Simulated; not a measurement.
**InOF2 under changes of volume**

One of the cells (16.182 Å³/atom); the others are scaled copies at fixed shape and fractional positions:

```
In F O
1.0
     3.15960   -2.60722    0.00000
     3.15960    2.60722    0.00000
    -0.55453    0.00000    3.92885
In F O
1 2 1
Direct
  0.99417 0.00583 0.00000
  0.87719 0.50960 0.87577
  0.49040 0.12281 0.12423
  0.14724 0.85276 0.50000
```

The cell comes from a database or a generator and needn't be the stable form of this composition.

```yaml
Program: an electronic-structure code
Functional: PBE
Potentials_or_basis: built-in PAW
Cutoff: "420 eV (not typed: the program's choice for these potentials)"
k_mesh: 7 × 7 × 7
Occupations: fermi-dirac, width 0.05 eV
Spin: no spin polarisation
```

```tsv
volume (Å³/atom)	energy over the lowest point (meV/atom)	pressure (GPa)	largest force (eV/Å)
15.212	9.33	4.5	0.383
15.535	2.58	2.3	0.368
15.859	0.00	0.4	0.354
16.182	1.12	-1.3	0.403
16.506	5.45	-2.8	0.492
16.830	?	?	?
17.153	22.65	-5.4	0.648
```

Problem. What does the run at 16.830 Å³/atom give?

Solution. Energy over the lowest point 12.77 meV/atom; pressure -4.2 GPa; largest force 0.573 eV/Å.

Worked out: A Birch-Murnaghan fit of order 3 (a polynomial in V^(-2/3)) to the other rows has its minimum at 15.92 Å³/atom with B0 = V·E''(V) = 88 GPa and B' = 4.8 at fixed shape and positions, which overstates the stiffness. It gives 12.78 meV/atom at 16.830 Å³/atom, against the run's 12.77, and -dE/dV = -4.3 GPa, against -4.2.

Energies are extrapolated to zero smearing.

Caveats: an odd number of electrons without spin polarisation forces a metal; a magnetic or distorted state may lie lower.

Time and hardware: 7 timed runs behind this (PBE single point; inputs of 4 atoms) took 7.9 to 11 s of wall time each (median 8.1 s), on 2 threads of Arm Neoverse V1. Launch command: `dft run input.yaml --threads 2 --pin off --max-ram 5120MiB --backend cpu --events-out ev --progress --plain --runs-dir out`. The hosts were shared, so the times are rough. The program was a development build.
